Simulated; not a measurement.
All numbers below come from DFT PBE, scalar-relativistic, plane waves, PAW.

Cutoff 420 eV; k points 12×12×12 on the computed 2-atom cell (Γ-centred); Gaussian smearing, width 0.10 eV; no spin polarisation.

Structure with the computed forces (eV/Å) in the last three columns:

```xyz
2
Lattice="-0.1324 3.0701 2.8921 2.7596 0.0000 2.7596 2.8283 3.0064 -0.0687" Properties=species:S:1:pos:R:3:forces:R:3 pbc="T T T" pressure_GPa=6.23
Te    2.8264    3.0383    2.8901   -0.6660    0.0000   -0.6660
As   -0.0986    0.0000   -0.0986    0.6660    0.0000    0.6660
```

Stress tensor (GPa, compression positive):

```
 8.55  0.05 -1.69
 0.05  1.59 -0.05
-1.69 -0.05  8.55
```

Run time: the PBE single point behind this (2 atoms in its input) took 44 s (wall time) on one thread (processor not recorded). The program was a development build.
